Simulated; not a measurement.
# CeTe2 (P4/nmm): band structure with PBE

Aim: the band structure of CeTe2 with PBE.

Program: an electronic-structure code. These are calculated values, not measurements. Logs are shortened: lines on timing, memory, paths and dates and some standing lists are left out, and cuts for length are marked.

## Step 1: The structure

The structure is tetragonal, space group P4/nmm (No. 129). The conventional cell has a = 4.520 Å, b = 4.520 Å, c = 9.120 Å, α = 90.00°, β = 90.00°, γ = 90.00°. Ce (site symmetry 4mm) is surrounded by 9 Te at 3.28 to 3.36 Å. Around Te (site symmetry 4mm) lie 5 Ce at 3.33 to 3.36 Å. Around Te (site symmetry -4m2) lie 4 Te at 3.20 Å and 4 Ce at 3.28 Å.

## Step 2: Band structure, PBE, collinear spin, ferromagnetic start

Contents of input.yaml:

```yaml
crystal:
  lattice:
    - [4.52, 0.0, 0.0]
    - [0.0, 4.52, 0.0]
    - [0.0, 0.0, 9.12]
  atoms:
    - { symbol: Ce, position: [0.0, 0.5, 0.74], spin: 1.0 }
    - { symbol: Ce, position: [0.5, 0.0, 0.26], spin: 1.0 }
    - { symbol: Te, position: [0.0, 0.5, 0.375] }
    - { symbol: Te, position: [0.5, 0.0, 0.625] }
    - { symbol: Te, position: [0.5, 0.5, 0.0] }
    - { symbol: Te, position: [0.0, 0.0, 0.0] }
hamiltonian:
  xc: pbe
  pseudopotentials: { kind: paw }
magnetization:
  spin_polarized: true
kpoints:
  mp_grid: { grid: [6, 6, 3] }
  band_path:
    path:
      - [[0.0, 0.0, 0.0], [0.0, 0.5, 0.0], [0.5, 0.5, 0.0], [0.0, 0.0, 0.0], [0.0, 0.0, 0.5], [0.0, 0.5, 0.5], [0.5, 0.5, 0.5], [0.0, 0.0, 0.5]]
      - [[0.0, 0.5, 0.0], [0.0, 0.5, 0.5]]
      - [[0.5, 0.5, 0.0], [0.5, 0.5, 0.5]]
    npoints: 14
scf:
  occupations: { method: fermi_dirac, width: 0.05 }
  n_extra_bands: 15
output:
  forces: true
  stress: true
  eigenvalues: true
  fatbands: false
```

Potentials or basis: built-in PAW.

Launch:

```bash
$ dft run input.yaml --threads 2 --pin off --max-ram 5632MiB --backend cpu --events-out ev --progress --plain --runs-dir out
```

The log of the run:

```text
Warning: RAYON_NUM_THREADS=2 ignored (pool sized by the plan → 2); use --threads N
scf.n_extra_bands = 15 over 44 filled bands (N_el = 88.0): the run solves 59 bands
Engine: dft, aarch64-unknown-linux-gnu
Pseudopotentials: kind: paw
Pseudopotential: Ce, paw, valence charge 12, recommended cutoff 420 eV (normal), Ce.paw
Pseudopotential: Te, paw, valence charge 16, recommended cutoff 420 eV (normal), Te.paw
Functional definition: PBE
  parameter kappa = 0.804
  parameter beta = 0.06672455060314922
  exchange = pbe_x(kappa = kappa, mu = beta*pi^2/3)
  correlation = pbe_c(beta = beta)
Crystal: 6 atoms, lattice volume = 186.325 Å³
Basis set: ecut = 420 eV, 3679 PW (Γ), exchange–correlation on 64×64×128 points (8 copies of the dense FFT grid, shifted against one another)
Bands: 59, of which v1, the nominal top of the filled ones, is band 44 counted from 1 (43 counted from 0)
Symmetry: 16 space group operations
Space group: P4/nmm (ITA 129), of the structure as read, at distance tolerance 5.7e-5 Å
Magnetic group: BNS 129.411 (UNI 1071), of the structure as read, at distance tolerance 5.7e-5 Å
k-points: 20 of 108
Non-local potential: Ce, projectors of the file, l = 0: 3, l = 1: 2, l = 2: 2, l = 3: 3
Non-local potential: Te, projectors of the file, l = 0: 2, l = 1: 2, l = 2: 2, l = 3: 2
PAW form: soft (Blöchl's): semilocal exchange-correlation on the pseudo side does not see the compensation charge
PAW one-centre angular grid: Ce, 590 points (default); XC on 64 Gauss nodes
PAW one-centre angular grid: Te, 590 points (default); XC on 64 Gauss nodes
Initial density: superposition of atomic densities (chi_scale 0.1, normalization cell, long waves kept (reshape's long-wave potential 0.07 eV rms))
Starting moments: Σ|m| = 2 μB on 2 of 6 sites
Initial wavefunctions: pseudopotential atomic-orbital guess
Functional: x = pbe(κ = 0.804, μ = 0.2195149727645171), c = pbe(β = 0.06672455060314922)
SCF iter   1: F=—  HF=-41079.765002 eV  |F-HF|=—  |Δ(HF+E_count)|=         —  Δρ=6.00e-2 (↑3.88e-2 ↓6.00e-2)  dr2=7.82e0  dr2_m=5.33e-1  M=1.366 μB ∫|m|=1.451 μB  β_m=0.30  ethr=3.10e-3  ⟨swp⟩=7.0  Hψ=9744  notcnv=0
Mixer restart at iter 1: flushing history
preconditioner: auto → Kerker (q_TF=auto, 2.408 Å⁻¹)  [metal: Δε(μ)=0.028 eV  Ē_g=5.927 eV  σ=0.050 eV  W_gap=0.14  n_scr=46 (ndim 8)  ℏωp=15.4 eV  f_vac=0.001  D(μ)=17.34/eV (n_scr^D=202)]
spin=Collinear: Kerker preconditioning applied to the charge; magnetization (m = ρ↑ − ρ↓) channel mixes plain (no charge-response kernel on spin).
SCF iter   2: F=—  HF=-41078.905813 eV  |F-HF|=—  |Δ(HF+E_count)|=   8.59e-1  Δρ=4.10e-2 (↑2.69e-2 ↓4.10e-2)  dr2=3.57e0  dr2_m=2.55e-1  M=1.312 μB ∫|m|=1.411 μB  β_m=0.58  ethr=3.10e-3  ⟨swp⟩=4.2  Hψ=5076  notcnv=0  defer=1
SCF iter   3: F=—  HF=-41077.909195 eV  |F-HF|=—  |Δ(HF+E_count)|=   9.97e-1  Δρ=1.23e-2 (↑1.23e-2 ↓8.40e-3)  dr2=3.31e-1  dr2_m=1.41e-1  M=1.540 μB ∫|m|=1.744 μB  β_m=0.67  ethr=3.10e-3  ⟨swp⟩=3.7  Hψ=6565  notcnv=1  defer=1
SCF iter   4: F=—  HF=-41078.096268 eV  |F-HF|=—  |Δ(HF+E_count)|=   1.87e-1  Δρ=6.94e-3 (↑6.94e-3 ↓3.68e-3)  dr2=2.07e-1  dr2_m=3.16e-2  M=1.582 μB ∫|m|=1.801 μB  β_m=0.83  ethr=3.76e-4  ⟨swp⟩=3.2  Hψ=4353  notcnv=0
SCF iter   5: F=—  HF=-41078.506958 eV  |F-HF|=—  |Δ(HF+E_count)|=         —  Δρ=6.42e-3 (↑6.42e-3 ↓1.17e-3)  dr2=8.12e-2  dr2_m=1.75e-2  M=1.691 μB ∫|m|=1.958 μB  β_m=1.00  ethr=2.35e-4  ⟨swp⟩=3.9  Hψ=4600  notcnv=0  κ⁻¹=2.9e-3(r=3)
SCF iter   6: F=—  HF=-41078.344718 eV  |F-HF|=—  |Δ(HF+E_count)|=   1.62e-1  Δρ=3.08e-3 (↑3.08e-3 ↓1.96e-3)  dr2=1.47e-2  dr2_m=9.20e-3  M=1.712 μB ∫|m|=2.003 μB  β_m=0.83  ethr=5.68e-5  ⟨swp⟩=3.8  Hψ=4823  notcnv=0
SCF iter   7: F=—  HF=-41078.343371 eV  |F-HF|=—  |Δ(HF+E_count)|=   1.35e-3  Δρ=1.78e-3 (↑1.78e-3 ↓1.05e-3)  dr2=4.79e-3  dr2_m=3.06e-3  M=1.703 μB ∫|m|=1.995 μB  β_m=0.84  ethr=1.67e-5  ⟨swp⟩=1.8  Hψ=2565  notcnv=0
[... 28 lines left out ...]
k-points: 32 of 108 (time reversal used)
iter 1 solved again at ethr=2.89e-11 eV; its pass at ethr=1.14e-6 eV (dr2=2.55e-8 eV) is discarded
SCF iter   1: F=—  HF=-41078.346778 eV  |F-HF|=—  |Δ(HF+E_count)|=         —  Δρ=1.15e-6 (↑1.15e-6 ↓9.79e-7)  dr2=2.28e-8  dr2_m=2.75e-10  M=1.691 μB ∫|m|=1.981 μB  ethr=2.89e-11  ⟨swp⟩=2.0  Hψ=44340  notcnv=0
spin=Collinear: Kerker preconditioning applied to the charge; magnetization (m = ρ↑ − ρ↓) channel mixes plain (no charge-response kernel on spin).
SCF iter   2: F=—  HF=-41078.346455 eV  |F-HF|=—  |Δ(HF+E_count)|=   3.23e-4  Δρ=3.69e-4 (↑3.69e-4 ↓1.73e-4)  dr2=4.21e-4  dr2_m=6.08e-5  M=1.689 μB ∫|m|=1.976 μB  ethr=1.14e-6  ⟨swp⟩=1.7  Hψ=15461  notcnv=0
SCF iter   3: F=—  HF=-41078.346626 eV  |F-HF|=—  |Δ(HF+E_count)|=   1.71e-4  Δρ=2.03e-4 (↑2.03e-4 ↓7.21e-5)  dr2=2.47e-4  dr2_m=1.21e-5  M=1.697 μB ∫|m|=1.985 μB  ethr=8.87e-7  ⟨swp⟩=1.0  Hψ=9543  notcnv=0
SCF iter   4: F=—  HF=-41078.346717 eV  |F-HF|=—  |Δ(HF+E_count)|=   9.11e-5  Δρ=6.13e-5 (↑6.13e-5 ↓1.80e-5)  dr2=1.24e-5  dr2_m=1.64e-6  M=1.691 μB ∫|m|=1.980 μB  ethr=3.64e-7  ⟨swp⟩=1.5  Hψ=8116  notcnv=0
SCF iter   5: F=—  HF=-41078.346778 eV  |F-HF|=—  |Δ(HF+E_count)|=   6.08e-5  Δρ=1.08e-5 (↑1.08e-5 ↓9.87e-6)  dr2=2.12e-7  dr2_m=1.01e-7  M=1.691 μB ∫|m|=1.981 μB  ethr=2.39e-8  ⟨swp⟩=1.9  Hψ=10050  notcnv=0
SCF iter   6: F=—  HF=-41078.346778 eV  |F-HF|=—  |Δ(HF+E_count)|=   2.47e-7  Δρ=4.73e-6 (↑4.73e-6 ↓1.28e-6)  dr2=9.71e-8  dr2_m=7.27e-9  M=1.691 μB ∫|m|=1.981 μB  ethr=1.14e-10  ⟨swp⟩=1.9  Hψ=10049  notcnv=0
SCF iter   7: F=-41078.346778 eV  HF=-41078.346778 eV  |F-HF|=4.53e-9  |Δ(HF+E_count)|=   8.94e-9  Δρ=8.33e-7 (↑8.33e-7 ↓3.76e-7)  dr2=4.92e-9  dr2_m=2.94e-10  M=1.691 μB ∫|m|=1.981 μB  ethr=1.14e-10  ⟨swp⟩=1.0  Hψ=7812  notcnv=0
an SCF along what the orbitals of the run's state read of its open shells (or to have them read: on a GPU, or by another smearing), with 12 of the crystal's symmetry operations given up (32 k-points in place of 20), reached no lower state that the run goes on to. This is no proof of a minimum
NSCF: frozen V_eff on 129 k-points
SCF converged after 18 iterations
Magnetization: 1.6909 μB (44.8455 up, 43.1545 down)
Absolute magnetization: 1.9813 μB (∫|ρ↑−ρ↓|, with the PAW one-centre terms)
Spin contamination: 0.0642 ħ² per cell (⟨S²⟩ above its minimum at these occupations)
Per-site moments (μB) at R_I (Å): [(0.8742178659698121, 1.3512249246146992), (0.874217865969812, 1.3512249246146992), (-0.03888225804989286, 1.3731299999999997), (-0.038882258049892794, 1.3731299999999997), (-0.018788062424128754, 1.3184005935223178), (-0.018788062424128723, 1.3184005935223178)]
Free energy (F): -41078.346778 eV
Harris-Foulkes:  -41078.346778 eV  (|F-HF|=6.61e-9)
Internal energy: -41078.257017 eV  (E = F + TS)
E sigma→0 (E₀):  -41078.301897 eV
Entropy (-TS):   -0.089761 eV (-14.960 meV/atom)
Fermi energy:    11.434232 eV
--- Per-component energies (eV) ---
  E_band       = -969.659476
  E_kinetic    = 1454.583504
  E_local      = -5651.765596  (includes V_loc(G=0)·N_el)
  E_nonlocal   = -1308.340907
  E_hartree    = 3450.196564
  E_xc         = -940.770720
  E_vxc        = -908.664670  (∫ρ·V_xc dr)
  E_paw        = -29613.735141  (= ΣΔE_a)
  E_vpaw       = -1455.865759  (= ΣTr[D̂ρ^β])
  E_aug_tail   = -0.000705  (compensation charges beyond the density's cutoff)
  E_ewald      = -8468.424016
  E_smearing   = -0.089761  (= −TS)
  E_closure    = 0.000000  (closes the sum)
  Σ components = -41078.346778   (vs F -41078.346778, Δ=0.00e0)
--- Forces (eV/Å), atoms counted from 1 ---
  atom   1  Ce     0.00000000     0.00000000    -0.53038682
  atom   2  Ce     0.00000000     0.00000000     0.53038682
  atom   3  Te     0.00000000     0.00000000    -0.32364223
  atom   4  Te     0.00000000     0.00000000     0.32364223
  atom   5  Te     0.00000000     0.00000000     0.00000000
  atom   6  Te     0.00000000     0.00000000    -0.00000000
  max |Σ_I F_I| component: 0.00e0 eV/Å
--- Stress (GPa, compression-positive) ---
        0.391707       0.000000       0.000000
        0.000000       0.391707       0.000000
        0.000000       0.000000      -0.192808
  P = ⅓ Tr σ = 0.1969 GPa (1.969 kbar)
--- Band table (eV; the first three rows and the last of 40) ---
  k-point 0 ↑: bands = ["-25.9123", "-25.8874", "-25.8530", "-25.8189", "-25.7919", "-25.7919", "-25.7761", "-25.7761", "-25.7663", "-25.7326", "-24.9781", "-24.9751", "-24.9688", "-24.9673", "-24.9592", "-24.9582", "-24.9582", "-24.9560", "-24.9553", "-24.9553", "-23.6280", "-23.6240", "-6.6231", "-6.4597", "-6.4025", "-6.4025", "-6.3881", "-6.3881", "-1.6170", "0.3686", "0.9613", "1.8194", "6.8593", "6.8593", "6.8902", "8.0766", "8.8757", "9.1367", "9.1367", "10.3002", "10.3002", "10.9884", "11.1449", "11.3181", "11.5121", "11.5440", "11.5601", "11.5601", "11.6418", "11.6418", "11.6906", "11.7915", "11.8290", "11.9623", "11.9623", "12.0079", "12.0079", "12.3138", "12.3138"]
  k-point 1 ↑: bands = ["-25.9123", "-25.8874", "-25.8530", "-25.8189", "-25.7919", "-25.7919", "-25.7761", "-25.7761", "-25.7663", "-25.7326", "-24.9780", "-24.9751", "-24.9688", "-24.9673", "-24.9592", "-24.9582", "-24.9582", "-24.9560", "-24.9553", "-24.9553", "-23.6272", "-23.6248", "-6.5915", "-6.4949", "-6.3990", "-6.3990", "-6.3917", "-6.3917", "-1.5660", "0.2279", "1.0358", "1.8194", "6.8369", "6.8630", "6.8630", "8.5695", "8.8522", "9.0905", "9.0905", "10.1028", "10.3816", "10.3816", "11.1798", "11.3184", "11.4577", "11.4577", "11.5091", "11.6523", "11.7327", "11.7327", "11.8001", "11.8189", "11.8342", "11.8844", "11.8844", "12.0251", "12.0251", "12.4537", "12.4537"]
  k-point 2 ↑: bands = ["-25.9061", "-25.8849", "-25.8551", "-25.8252", "-25.7911", "-25.7909", "-25.7774", "-25.7772", "-25.7640", "-25.7348", "-24.9780", "-24.9754", "-24.9686", "-24.9673", "-24.9591", "-24.9579", "-24.9579", "-24.9561", "-24.9556", "-24.9554", "-23.6263", "-23.6227", "-6.6013", "-6.4605", "-6.4463", "-6.4362", "-6.3967", "-6.3842", "-1.4473", "0.4573", "1.0123", "1.4445", "6.7734", "7.0587", "7.2255", "8.2039", "8.7201", "8.9816", "9.0848", "9.8555", "9.9520", "10.7880", "11.2006", "11.2258", "11.2848", "11.4326", "11.5555", "11.5667", "11.6194", "11.6751", "11.7718", "11.8188", "11.8201", "11.8301", "11.8406", "11.9688", "12.0828", "12.1165", "12.3175"]
  k-point 19 ↓: bands = ["-25.8759", "-25.8759", "-25.8718", "-25.8718", "-25.7989", "-25.7989", "-25.7788", "-25.7788", "-25.7481", "-25.7481", "-24.9847", "-24.9847", "-24.9726", "-24.9726", "-24.9653", "-24.9653", "-24.9634", "-24.9634", "-24.9617", "-24.9617", "-23.1999", "-23.1999", "-6.2317", "-6.2317", "-6.2009", "-6.2009", "-6.1458", "-6.1458", "0.0692", "0.0692", "0.8153", "0.8153", "5.4939", "5.4939", "7.7724", "7.7724", "8.3322", "8.3322", "9.1959", "9.1959", "9.7361", "9.7361", "12.0404", "12.0404", "12.0777", "12.0777", "12.0871", "12.0871", "12.1304", "12.1304", "12.1994", "12.1994", "12.2162", "12.2162", "12.4719", "12.4719", "13.7227", "13.7227", "13.8881"]
```

Run time: 8.5 min. Hardware: 2 threads of Arm Neoverse V1, shared host; peak memory 2.3 GiB.

What came out:

* Free energy: -41078.3468 eV
* Pressure: 0.2 GPa
* Band gap on the k mesh: none (metal or under the smearing width)
* Net moment: 1.69 μB per cell
* Absolute moment: 1.98 μB per cell
* Site moments: Ce +0.87; Te -0.04, -0.02 μB

Stress tensor (GPa, compression positive):
```
 0.39  0.00  0.00
 0.00  0.39  0.00
 0.00  0.00 -0.19
```

Levels at the corners of the path, in eV from the Fermi level:
Spin up:
```tsv
point	band 40	band 41	band 42	band 43	band 44	band 45	band 46	band 47	band 48	band 49
Γ	-1.13	-1.13	-0.45	-0.29	-0.12	0.08	0.11	0.13	0.13	0.21
X	-2.30	-2.16	-2.16	-1.89	-1.89	0.00	0.00	0.17	0.17	0.19
M	-2.57	-1.71	-1.71	-0.13	-0.13	0.13	0.13	0.18	0.18	0.18
Γ	-1.13	-1.13	-0.45	-0.29	-0.12	0.08	0.11	0.13	0.13	0.21
Z	-1.74	-1.03	-1.03	-0.25	-0.12	0.00	0.00	0.08	0.23	0.32
R	-2.40	-2.00	-2.00	-1.16	-1.16	0.00	0.00	0.16	0.16	0.17
A	-2.11	-1.74	-1.74	-0.13	-0.13	0.14	0.14	0.16	0.16	0.21
Z	-1.74	-1.03	-1.03	-0.25	-0.12	0.00	0.00	0.08	0.23	0.32
X	-2.30	-2.16	-2.16	-1.89	-1.89	0.00	0.00	0.17	0.17	0.19
R	-2.40	-2.00	-2.00	-1.16	-1.16	0.00	0.00	0.16	0.16	0.17
M	-2.57	-1.71	-1.71	-0.13	-0.13	0.13	0.13	0.18	0.18	0.18
A	-2.11	-1.74	-1.74	-0.13	-0.13	0.14	0.14	0.16	0.16	0.21
```
Spin down:
| point | band 38 | band 39 | band 40 | band 41 | band 42 | band 43 | band 44 | band 45 | band 46 | band 47 |
| --- | --- | --- | --- | --- | --- | --- | --- | --- | --- | --- |
| Γ | -2.29 | -2.29 | -1.05 | -1.05 | -0.44 | 0.12 | 0.42 | 0.42 | 0.47 | 0.63 |
| X | -2.37 | -2.27 | -2.27 | -2.15 | -2.15 | -1.87 | -1.87 | 0.59 | 0.59 | 0.68 |
| M | -3.11 | -2.57 | -2.57 | -1.67 | -1.67 | 0.59 | 0.59 | 0.67 | 0.67 | 0.68 |
| Γ | -2.29 | -2.29 | -1.05 | -1.05 | -0.44 | 0.12 | 0.42 | 0.42 | 0.47 | 0.63 |
| Z | -2.34 | -2.34 | -1.73 | -0.94 | -0.94 | 0.33 | 0.33 | 0.53 | 0.60 | 0.68 |
| R | -3.03 | -2.38 | -2.38 | -2.00 | -2.00 | -1.07 | -1.07 | 0.58 | 0.58 | 0.68 |
| A | -3.10 | -2.12 | -2.12 | -1.71 | -1.71 | 0.61 | 0.61 | 0.62 | 0.62 | 0.65 |
| Z | -2.34 | -2.34 | -1.73 | -0.94 | -0.94 | 0.33 | 0.33 | 0.53 | 0.60 | 0.68 |
| X | -2.37 | -2.27 | -2.27 | -2.15 | -2.15 | -1.87 | -1.87 | 0.59 | 0.59 | 0.68 |
| R | -3.03 | -2.38 | -2.38 | -2.00 | -2.00 | -1.07 | -1.07 | 0.58 | 0.58 | 0.68 |
| M | -3.11 | -2.57 | -2.57 | -1.67 | -1.67 | 0.59 | 0.59 | 0.67 | 0.67 | 0.68 |
| A | -3.10 | -2.12 | -2.12 | -1.71 | -1.71 | 0.61 | 0.61 | 0.62 | 0.62 | 0.65 |

Caveat: the magnetic or orbital state may not be the lowest; spin-orbit coupling is left out, which moves the levels of the heavy elements; without U or exact exchange the f levels are misplaced, which can close gaps and shift moments and volumes. The state reached can hang on the start; a lower one may exist.
